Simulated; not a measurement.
TiCl4 on the (111) surface of ZrO2, space group Fm-3m (No. 225) (top face towards +c; held atoms: 1, 2, 3, 4, 5, 6, 7, 8, 9, 10, 11, 12, 13, 14, 15, 16), one molecule per 44.8 Å². Starting structure (heteroatom down, lowest atom Cl over a top Zr site; the molecule's atoms stand last):

```yaml
crystal:
  lattice:
    - [7.19490, 0.00000, 0.00000]
    - [-3.59745, 6.23097, 0.00000]
    - [0.00000, 0.00000, 28.24997]
  atoms:
    - { symbol: O, position: [0.50000, 0.50000, 0.28319] }
    - { symbol: O, position: [0.50000, 0.00000, 0.28319] }
    - { symbol: O, position: [0.00000, 0.50000, 0.28319] }
    - { symbol: O, position: [0.00000, 0.00000, 0.28319] }
    - { symbol: Zr, position: [0.33333, 0.16667, 0.30918] }
    - { symbol: Zr, position: [0.33333, 0.66667, 0.30918] }
    - { symbol: Zr, position: [0.83333, 0.16667, 0.30918] }
    - { symbol: Zr, position: [0.83333, 0.66667, 0.30918] }
    - { symbol: O, position: [0.66667, 0.33333, 0.33517] }
    - { symbol: O, position: [0.66667, 0.83333, 0.33517] }
    - { symbol: O, position: [0.16667, 0.33333, 0.33517] }
    - { symbol: O, position: [0.16667, 0.83333, 0.33517] }
    - { symbol: O, position: [0.83333, 0.66667, 0.38716] }
    - { symbol: O, position: [0.83333, 0.16667, 0.38716] }
    - { symbol: O, position: [0.33333, 0.66667, 0.38716] }
    - { symbol: O, position: [0.33333, 0.16667, 0.38716] }
    - { symbol: Zr, position: [0.66667, 0.33333, 0.41291] }
    - { symbol: Zr, position: [0.66667, 0.83333, 0.41291] }
    - { symbol: Zr, position: [0.16667, 0.33333, 0.41291] }
    - { symbol: Zr, position: [0.16667, 0.83333, 0.41291] }
    - { symbol: O, position: [0.00000, 0.50000, 0.43934] }
    - { symbol: O, position: [0.00000, 0.00000, 0.43934] }
    - { symbol: O, position: [0.50000, 0.50000, 0.43934] }
    - { symbol: O, position: [0.50000, 0.00000, 0.43934] }
    - { symbol: O, position: [0.16667, 0.83333, 0.48946] }
    - { symbol: O, position: [0.16667, 0.33333, 0.48946] }
    - { symbol: O, position: [0.66667, 0.83333, 0.48946] }
    - { symbol: O, position: [0.66667, 0.33333, 0.48946] }
    - { symbol: Zr, position: [0.00000, 0.50000, 0.51563] }
    - { symbol: Zr, position: [0.00000, 0.00000, 0.51563] }
    - { symbol: Zr, position: [0.50000, 0.50000, 0.51563] }
    - { symbol: Zr, position: [0.50000, 0.00000, 0.51563] }
    - { symbol: O, position: [0.33333, 0.66667, 0.54391] }
    - { symbol: O, position: [0.33333, 0.16667, 0.54391] }
    - { symbol: O, position: [0.83333, 0.66667, 0.54391] }
    - { symbol: O, position: [0.83333, 0.16667, 0.54391] }
    - { symbol: Ti, position: [0.50000, 0.00000, 0.70886] }
    - { symbol: Cl, position: [0.39279, 0.21655, 0.73459] }
    - { symbol: Cl, position: [0.82375, 0.10721, 0.73459] }
    - { symbol: Cl, position: [0.50000, 0.00000, 0.63170] }
    - { symbol: Cl, position: [0.28346, 0.67624, 0.73459] }
```

Theory: DFT PBE+D3(BJ), scalar-relativistic, plane waves, PAW. Settings: cutoff 420 eV, Γ-centred mesh 3×3×1 on the computed 41-atom cell, Gaussian smearing of 0.05 eV; no spin polarisation. A dipole correction removes the field between periodic images along c.

E_ads is per molecule, from the clean relaxed slab and the free relaxed molecule; negative means bound; no zero-point or thermal terms, forces under 0.04 eV/Å, and the free molecule is spin-polarised where open-shell. Heights count from the highest slab atom.

Q: How strongly does it adsorb?

A: -0.38 eV.

Q: Does the molecule survive, and how close does it come to the surface?

A: It stays whole. Its lowest atom lies 2.64 Å over the highest slab atom; shortest contacts Cl–O 3.37 Å, Cl–Zr 3.43 Å.

Q: How does the dipole along +c change?

A: The dipole changes by +0.034 e·Å a cell.

Each end is the local minimum that its start leads to.

The reference crystal is the fluorite-type form of ZrO2, which isn't its usual structure.

Wall-clock times, where recorded: PBE+D3(BJ) cell relaxation (3 atoms), 1.8 s on 4 threads; PBE+D3(BJ) single point (3 runs, 5 to 41 atoms), 2 to 20 s each on 8 threads; PBE+D3(BJ) relaxation (4 runs, 5 to 41 atoms), 24 s to 3.7 min each on 1 to 8 threads. They ran on various Intel Xeon processors (where recorded). Launch command of the longest: `dft run input.yaml --threads 8 --pin off --max-ram 20480MiB --backend cpu --events-out ev --progress --plain --runs-dir out`. Each time covers all that its run computed. Some hosts were shared with other jobs. The program was a development build.
